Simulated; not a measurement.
A plane-wave DFT run (scalar-relativistic PAW potentials unless the input names others): input and command.

```yaml
crystal:
  lattice:
    - [2.8261875164, 0.0, 0.0]
    - [0.0, 2.8261875164, 0.0]
    - [0.0, 0.0, 4.0634171224]
  atoms:
    - { symbol: Ti, position: [0.0, 0.0, 0.0] }
    - { symbol: Al, position: [0.5, 0.5, 0.5] }
basis:
  ecutwfc: 420
kpoints:
  mp_grid: { grid: [1, 1, 1] }
hamiltonian:
  xc: pbe
scf:
  occupations: { method: gaussian, width: 0.1 }
  max_iter: 100
output:
  forces: true
  eigenvalues: true
  stress: true
```

```bash
dft run input.yaml --threads 2 --pin off --max-ram 5120MiB --backend cpu --events-out ev --progress --plain --runs-dir out
```

Abridged log:
```
Pseudopotentials: kind: paw
Pseudopotential: Ti, paw, valence charge 12, recommended cutoff 420 eV (normal)
Pseudopotential: Al, paw, valence charge 3, recommended cutoff 420 eV (normal)
Functional definition: PBE
Crystal: 2 atoms, lattice volume = 32.456 Å³
Basis set: ecut = 420 eV, 649 PW (Γ), exchange–correlation on 40×40×60 points (8 copies of the dense FFT grid, shifted against one another)
Bands: 12, of which v1, the nominal top of the filled ones, is band 8 counted from 1 (7 counted from 0)
Symmetry: 16 space group operations
Space group: P4/mmm (ITA 123), of the structure as read, at distance tolerance 3.2e-5 Å
k-points: 1
Initial density: superposition of atomic densities (neutral atoms: chi_scale 0, normalization atom), corrected by the library's trained network
Initial wavefunctions: pseudopotential atomic-orbital guess
Functional: x = pbe(κ = 0.804, μ = 0.21951497), c = pbe(β = 0.06672455)
SCF iter   1: F=—  HF=-3041.903049 eV  |F-HF|=—  |Δ(HF+E_count)|=         —  Δρ=1.03e-1  dr2=4.24e0  ethr=1.77e-3  ⟨swp⟩=5.0  Hψ=59  notcnv=0
SCF iter   2: F=—  HF=-3042.703114 eV  |F-HF|=—  |Δ(HF+E_count)|=   8.00e-1  Δρ=9.32e-2  dr2=4.12e0  ethr=1.77e-3  ⟨swp⟩=3.0  Hψ=34  notcnv=0
SCF iter   3: F=—  HF=-3041.443083 eV  |F-HF|=—  |Δ(HF+E_count)|=    1.26e0  Δρ=4.40e-2  dr2=6.28e-1  ethr=1.77e-3  ⟨swp⟩=3.0  Hψ=33  notcnv=0
SCF iter   4: F=—  HF=-3041.657305 eV  |F-HF|=—  |Δ(HF+E_count)|=   2.14e-1  Δρ=8.46e-2  dr2=3.31e0  ethr=1.77e-3  ⟨swp⟩=2.0  Hψ=30  notcnv=0  recentre
SCF iter   5: F=—  HF=-3041.348951 eV  |F-HF|=—  |Δ(HF+E_count)|=   3.08e-1  Δρ=2.58e-2  dr2=3.28e-1  ethr=1.77e-3  ⟨swp⟩=2.0  Hψ=19  notcnv=0
SCF iter   6: F=—  HF=-3041.278174 eV  |F-HF|=—  |Δ(HF+E_count)|=   7.08e-2  Δρ=3.45e-3  dr2=5.28e-3  ethr=1.77e-3  ⟨swp⟩=2.0  Hψ=17  notcnv=0
SCF iter   7: F=—  HF=-3041.278055 eV  |F-HF|=—  |Δ(HF+E_count)|=   1.19e-4  Δρ=2.58e-3  dr2=3.13e-3  ethr=3.52e-5  ⟨swp⟩=1.0  Hψ=20  notcnv=0
SCF iter   8: F=—  HF=-3041.277950 eV  |F-HF|=—  |Δ(HF+E_count)|=   1.06e-4  Δρ=1.18e-3  dr2=6.52e-4  ethr=2.08e-5  ⟨swp⟩=1.0  Hψ=12  notcnv=0
SCF iter   9: F=—  HF=-3041.277928 eV  |F-HF|=—  |Δ(HF+E_count)|=   2.12e-5  Δρ=7.22e-4  dr2=2.41e-4  ethr=4.34e-6  ⟨swp⟩=1.0  Hψ=12  notcnv=0
SCF iter  10: F=—  HF=-3041.277915 eV  |F-HF|=—  |Δ(HF+E_count)|=   1.33e-5  Δρ=5.62e-5  dr2=1.35e-6  ethr=1.61e-6  ⟨swp⟩=1.0  Hψ=12  notcnv=0
SCF iter  11: F=—  HF=-3041.277921 eV  |F-HF|=—  |Δ(HF+E_count)|=   5.43e-6  Δρ=3.34e-5  dr2=4.95e-7  ethr=8.98e-9  ⟨swp⟩=1.0  Hψ=12  notcnv=0
SCF iter  12: F=-3041.277921 eV  HF=-3041.277921 eV  |F-HF|=6.58e-8  |Δ(HF+E_count)|=   1.36e-8  Δρ=1.33e-5  dr2=8.02e-8  ethr=6.67e-10  ⟨swp⟩=2.0  Hψ=35  notcnv=0
SCF 1 converged in 12 iterations: F = -3041.277921 eV  dr2 = 8.02e-8
SCF converged after 12 iterations
Free energy (F): -3041.277921 eV
Harris-Foulkes:  -3041.277921 eV  (|F-HF|=6.58e-8)
Internal energy: -3041.198515 eV  (E = F + TS)
E sigma→0 (E₀):  -3041.238218 eV
Entropy (-TS):   -0.079406 eV (-39.703 meV/atom)
Fermi energy:    10.632991 eV
--- Forces (eV/Å), atoms counted from 1 ---
  atom   1  Ti     0.00000000     0.00000000     0.00000000
  atom   2  Al     0.00000000     0.00000000     0.00000000
--- Stress (GPa, compression-positive) ---
      -60.588283       0.000000       0.000000
        0.000000     -60.588283       0.000000
        0.000000       0.000000     116.398723
  P = ⅓ Tr σ = -1.5926 GPa (-15.926 kbar)
```

Problem. Find the fault.

Solution. The fault is one k-point for a small cell (kpoints.mp_grid.grid: [12, 12, 10] → [1, 1, 1], the first being the value of the sound run). Setting it back cures it. The run converged all the same, with an energy at zero smearing 1.6 eV/atom below the reference's, pressure -1.59 GPa, largest force 0.000 eV/Å, no gap on the mesh, so convergence alone doesn't show that an input is right. A reference run on usual settings, whose relaxation ended at this geometry, converged, and the end of its own relaxation has pressure 0.01 GPa, largest force 0.000 eV/Å, no gap on the mesh.

Time: 0.28 s on 2 threads of Arm Neoverse V2 (shared host), peak memory 0.25 GiB.